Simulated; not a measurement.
## SrGaSiH, settings compared

Run with:

```bash
dft run input.yaml --threads 1 --pin off --max-ram 2560MiB --backend cpu --events-out ev --progress --plain --runs-dir out
```

The input file (plane waves):

```yaml
crystal:
  lattice:
    - [2.114054, 3.661647, 0.0]
    - [-2.114054, 3.661647, 0.0]
    - [0.0, 0.0, 5.050287]
  atoms:
    - { symbol: Sr, position: [0.0, 0.0, 0.0] }
    - { symbol: Ga, position: [0.6667, 0.6666, 0.5494] }
    - { symbol: H, position: [0.6667, 0.6666, 0.9031] }
    - { symbol: Si, position: [0.3333, 0.3334, 0.4444] }
  symmetry: { tolerance: 0.0003 }
kpoints:
  mp_grid: { grid: [5, 5, 4], shift: [0, 0, 0] }
magnetization:
  spin_polarized: false
scf:
  occupations: { method: tetrahedron }
hamiltonian:
  pseudopotentials: { kind: paw }
  xc: r2scan
basis:
  ecutwfc: 500
output:
  forces: true
  stress: true
  eigenvalues: true
relax:
  max_steps: 40
  cell: {}
```

Origin of the cell: a database entry, scaled a little.

Output of this run (shortened):

```
SCF iter   1: F=—  HF=-8002.333054 eV  Δρ=6.26e-3  dr2=2.71e-2  dr2_τ=1.16e-2
SCF iter   2: F=—  HF=-8002.384004 eV  Δρ=2.58e-3  dr2=5.20e-3  dr2_τ=1.58e-4
SCF iter   3: F=—  HF=-8002.383297 eV  Δρ=1.76e-3  dr2=2.18e-3  dr2_τ=6.55e-5
SCF iter   4: F=—  HF=-8002.383370 eV  Δρ=6.49e-4  dr2=3.75e-4  dr2_τ=8.29e-6
SCF iter   5: F=—  HF=-8002.383368 eV  Δρ=1.44e-4  dr2=2.20e-5  dr2_τ=4.90e-7
SCF iter   6: F=—  HF=-8002.383376 eV  Δρ=2.70e-5  dr2=6.96e-7  dr2_τ=1.41e-8
SCF iter   7: F=—  HF=-8002.383371 eV  Δρ=4.39e-6  dr2=1.67e-8  dr2_τ=6.51e-10
SCF iter   8: F=—  HF=-8002.383371 eV  Δρ=6.99e-7  dr2=5.40e-10  dr2_τ=6.84e-11
SCF iter   9: F=-8002.383371 eV  HF=-8002.383371 eV  Δρ=1.51e-7  dr2=1.56e-11  dr2_τ=1.17e-12
relax step   1: F+E_penalty+E_count = -8002.383371 eV  Δ(F+E_penalty+E_count) = +0.000e0 eV  max|allowed force component| = 1.996e-1 eV/Å  Δτ_max = 0.0000 Å  P = -2.585 GPa  Ω = 78.188 Å³  (9 SCF iters, accepted)
relax step   2: F+E_penalty+E_count = -8002.398913 eV  Δ(F+E_penalty+E_count) = -1.554e-2 eV  max|allowed force component| = 2.658e-1 eV/Å  Δτ_max = 0.0352 Å  P = +1.233 GPa  Ω = 72.979 Å³  e […]
relax step   3: F+E_penalty+E_count = -8002.408370 eV  Δ(F+E_penalty+E_count) = -9.457e-3 eV  max|allowed force component| = 2.409e-1 eV/Å  Δτ_max = 0.0564 Å  P = +0.109 GPa  Ω = 74.747 Å³  e […]
relax step   4: F+E_penalty+E_count = -8002.411648 eV  Δ(F+E_penalty+E_count) = -3.278e-3 eV  max|allowed force component| = 1.395e-1 eV/Å  Δτ_max = 0.0538 Å  P = +0.179 GPa  Ω = 74.571 Å³  e […]
relax step   5: F+E_penalty+E_count = -8002.415103 eV  Δ(F+E_penalty+E_count) = -3.455e-3 eV  max|allowed force component| = 1.620e-2 eV/Å  Δτ_max = 0.0249 Å  P = +0.043 GPa  Ω = 74.821 Å³  e […]
relax step   6: F+E_penalty+E_count = -8002.415267 eV  Δ(F+E_penalty+E_count) = -1.632e-4 eV  max|allowed force component| = 1.921e-3 eV/Å  Δτ_max = 0.0046 Å  P = +0.020 GPa  Ω = 74.767 Å³  e […]
relax step   7: F+E_penalty+E_count = -8002.414641 eV  Δ(F+E_penalty+E_count) = +6.260e-4 eV  max|allowed force component| = 1.908e-3 eV/Å  Δτ_max = 0.0000 Å  P = +0.014 GPa  Ω = 74.767 Å³  stress off target by 3.48e-2 GPa […]
SCF 7 converged in 6 iterations: F = -8002.414641 eV  dr2 = 3.68e-11
basis re-selected at this cell: Δ(F+E_penalty+E_count) = +6.260e-4 eV, ΔP = -0.006 GPa vs the last step (what re-selecting the basis moved, of the pressure what is left beyond the Pulay corre […]
SCF converged after 6 iterations
Stability not checked: this state was not tested for a lower state beside it, because cold or Methfessel-Paxton smearing, or corrected tetrahedra, fill the levels in a way that the test cannot read (fill_not_monotonic; […]
Free energy (F): -8002.414641 eV
Harris-Foulkes:  -8002.414641 eV  (|F-HF|=1.09e-11)
Internal energy: -8002.414641 eV  (E = F + TS)
E sigma→0 (E₀):  -8002.414641 eV
Fermi energy:    7.940604 eV
--- Per-component energies (eV) ---
  E_band       = -154.099734
  E_kinetic    = 415.545770
  E_local      = -2849.497930  (includes V_loc(G=0)·N_el)
  E_nonlocal   = 652.773331
  E_hartree    = 1189.890380
  E_xc         = -287.444248
  E_vxc        = -300.588087  (∫ρ·V_xc dr)
  E_paw        = -5237.982346  (= ΣΔE_a)
  E_vpaw       = -467.035851  (= ΣTr[D̂ρ^β])
  E_aug_tail   = -0.000481  (compensation charges beyond the density's cutoff)
  E_vtau       = 14.922692  (kinetic-family band-sum trace: ∫τ·v_τ [+ j·A + Jᵃ·Aᵃ] dr)
  E_ewald      = -1884.823578
  E_core_change = -0.875539  (= ΣΔE_core)
  E_smearing   = -0.000000  (= −TS)
  Σ components = -8002.414641   (vs F -8002.414641, Δ=0.00e0)
--- Forces (eV/Å), atoms counted from 1 ---
  atom   1  Sr     0.000000     0.000000     0.000252
  atom   2  Ga    -0.000000    -0.000000     0.001909
  atom   3  H      0.000000     0.000000    -0.000709
  atom   4  Si     0.000000     0.000000    -0.001450
  max |Σ_I F_I| component: 1.50e-6 eV/Å
--- Stress (GPa, compression-positive) ---
        0.034849      -0.000000      -0.000000
       -0.000000       0.034849       0.000000
       -0.000000       0.000000      -0.028201
  P = ⅓ Tr σ = 0.0138 GPa (0.138 kbar)
--- Relaxed structure (6 steps of the walk, 6 accepted, 1 SCFs on fresh bases) ---
  F+E_penalty+E_count = -8002.414641 eV   max|allowed force component| = 1.908e-3 eV/Å   (the final SCF, on the basis selected at the relaxed cell)
  cell:  # Å, volume = 74.7671 Å³
    - [2.083734, 3.609134, 0.0]
    - [-2.083734, 3.609134, 0.0]
    - [0.0, 0.0, 4.970902]
  atoms:
    - { symbol: Sr, position: [-5.088e-17, 3.700e-17, -0.000109] }
    - { symbol: Ga, position: [0.666667, 0.666667, 0.549904] }
    - { symbol: H, position: [0.666667, 0.666667, 0.899508] }
    - { symbol: Si, position: [0.333333, 0.333333, 0.447597] }
```

The same input was run again with these changes:

1. `magnetization` { spin_polarized: false } → { spin_polarized: true } (starts: ferro); typed moments: Sr1 3, Ga2 2, H3 3, Si4 3
2. `kpoints.mp_grid.grid` [5, 5, 4] → [2, 2, 1]
3. `scf.lower_state_search` default → full
4. `basis.ecutwfc` 500 → 30; `scf.max_iter` default → 80

```csv
run,end,SCF iterations,volume (Å³/atom),max force component (eV/Å),moment (μB),ΔE(σ→0) (meV/atom)
base,converged,61,18.69,0.002,–,0
1,converged,94,18.69,0.002,0.00,0.00
2,converged,87,19.73,0.001,–,452.36
3,converged,68,18.69,0.002,–,0.00
4,relaxation steps ran out,297,–,–,–,–
```

Energies are compared only where functional, datasets, charge and starting cell are the same.

Run 2 relaxed to another structure than the base run, so its differences aren't those of the setting alone.

Not properties of the system: run 2 (too coarse or loose: `kpoints.mp_grid.grid` = [2, 2, 1]).

Caveats of the base run: forces and stress under tetrahedra may miss the slope of the energy; the relaxation held the start's symmetry, so the end may be a saddle point.

Run 1: a starting moment was lost.
Run 3: the end state was compared with a single point and may differ.

The base run ran for 35 s on 1 thread of Intel(R) Xeon(R) 6975P-C (Granite Rapids), with other jobs on the host, peak memory 0.6 GiB, from the program's own first density.
